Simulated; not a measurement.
HF on a (111) slab of TaC (Fm-3m (No. 225)), 6 planes, outer planes Ta (top) and C (bottom), 1 a cell of 34.2 Å², relaxed and still whole (its atoms last):

```xyz
26
Lattice="6.2855 0.0000 0.0000 -3.1428 5.4434 0.0000 0.0000 0.0000 25.3452" Properties=species:S:1:pos:R:3 pbc="T T T"
C     0.0000    1.8145    8.0000
C    -1.5714    4.5362    8.0000
C     3.1428    1.8145    8.0000
C     1.5714    4.5362    8.0000
Ta    1.5714    0.9072    9.2830
Ta    0.0000    3.6289    9.2830
Ta    4.7141    0.9072    9.2830
Ta    3.1428    3.6289    9.2830
C     1.5714    2.7217   10.5661
C     3.1428    0.0000   10.5661
C    -1.5714    2.7217   10.5661
C     0.0000    0.0000   10.5661
Ta    3.1446    1.8134   11.8832
Ta    1.5714    4.5383   11.8832
Ta   -0.0018    1.8134   11.8832
Ta   -1.5714    4.5362   11.8839
C     3.1417    3.6284   13.1901
C     4.7141    0.9072   13.1856
C     0.0010    3.6284   13.1901
C     1.5714    0.9084   13.1901
Ta   -1.5714    2.7221   14.3487
Ta    0.0004   -0.0002   14.3487
Ta    1.5714    2.7217   14.3524
Ta    3.1424   -0.0002   14.3487
F    -1.5714    4.5362   17.2832
H    -1.5714    4.5362   16.3066
```

Computed with an electronic-structure code, DFT PBE+D3(BJ), scalar-relativistic, plane waves, PAW. Plane waves to 420 eV, a k mesh through Γ of 4×4×1 on the computed 26-atom cell and Gaussian smearing (0.10 eV); no spin polarisation. The cell repeats along c with a dipole correction in the vacuum.

It binds with 0.33 eV a molecule against the clean slab and the free molecule (no zero-point or thermal terms); its shortest contact is H–Ta 2.67 Å. Take first-order desorption with no barrier to adsorption, no reaction on the face and an assumed prefactor of 10^13 s⁻¹.

**Question.** How long does a molecule stay at 400 K?

**Answer.** τ = ν⁻¹·exp(E/k_BT) with k_BT = 0.0345 eV: E/k_BT = 9.6, so τ ≈ 1×10^-9 s. At about one hit a site a second (10⁻⁶ mbar) the coverage is near τ × 1 s⁻¹, so a layer needs roughly 7×10^2 mbar.

**Question.** Where does its peak lie in a desorption experiment heated at 2 K/s?

**Answer.** The peak obeys E/(k_B·T_p²) = (ν/β)·exp(−E/k_BT_p). Solving gives T_p ≈ 125 K (E/k_BT_p = 30.6). An error of 0.1 eV in E moves it by about 38 K, and larger molecules have larger prefactors, which lowers it.

**Question.** Another start (random tilt) ends as F + H with E_ads = -2.46 eV (negative is bound). What does this add?

**Answer.** The reacted state lies 2.13 eV below the whole molecule, and a relaxation reached it with no barrier from that start. The whole molecule may then be a precursor, and τ and T_p above hold only if it doesn't react first.

Wall time of the runs, where recorded: PBE+D3(BJ) cell relaxation (2 atoms), 4.9 s on 4 threads; PBE+D3(BJ) single point (3 runs, 2 to 26 atoms), 3.8 to 30 s each on 4 threads; PBE+D3(BJ) relaxation (4 runs, 2 to 26 atoms), 37 s to 15 min each on 1 to 4 threads. They ran on Arm Neoverse V2 or Intel Xeon at 2.7 GHz (where recorded). Launch command of the longest: `dft run input.yaml --threads 4 --pin off --max-ram 10240MiB --backend cpu --events-out ev --progress --plain --runs-dir out`. The times give a sense of scale, and aren't a controlled comparison. Some hosts were shared with other jobs. The program was a development build.
